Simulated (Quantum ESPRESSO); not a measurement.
Runs of Quantum ESPRESSO 7.5 on CrB2. Symmetry: P6/mmm, No. 191, hexagonal system. The conventional cell has a = 2.970 Å, b = 2.970 Å, c = 3.070 Å, α = 90.00°, β = 90.00°, γ = 120.00°. Cr (site symmetry 6/mmm) has 12 B at 2.30 Å as nearest neighbours. B (site symmetry -6m2) is surrounded by 3 B at 1.71 Å. 

| level | rVV10 parameter b | gap on the mesh (eV) | pressure (GPa) | moment (μB) |
| --- | --- | --- | --- | --- |
| PBEsol | - | none | 0.0 | 0.53 |
| PBEsol+D3(BJ) | - | none | 0.0 | 0.46 |
| PBEsol+D3 | - | none | 0.0 | (a) |
| PBEsol+rVV10 | 6.3 | none | 0.0 | 0.46 |

Alike in all rows: task relaxation of cell and atoms; potentials or basis GBRV 1.5 PBEsol; spin collinear, ferromagnetic start; cell relaxed to 0.3 kbar; k mesh 10 × 10 × 9; cutoff (eV) 612; smearing fermi-dirac 0.05 eV.

Problem. Fill in the values left out.

Solution. (a) 0.48.

Caveats: a cell with one magnetic atom can't hold antiferromagnetic order, which such compounds often take; pairwise dispersion overbinds metals, which lowers pressure and volume (some runs); rVV10's parameter b was fitted to another functional (some runs).

A gap of «none» marks a metal or a gap under the smearing width.

Run times: 4 timed runs behind this (inputs of 3 atoms) took 3.5 to 4.6 min of wall time each, on 2 MPI ranks of Intel Xeon Platinum 8375C (Ice Lake). Among them: PBEsol cell relaxation, 3.5 min; PBEsol+D3(BJ) cell relaxation, 3.9 min; PBEsol+D3 cell relaxation, 4.1 min. Each time covers all that its run computed. The hosts were shared, so the times are rough.
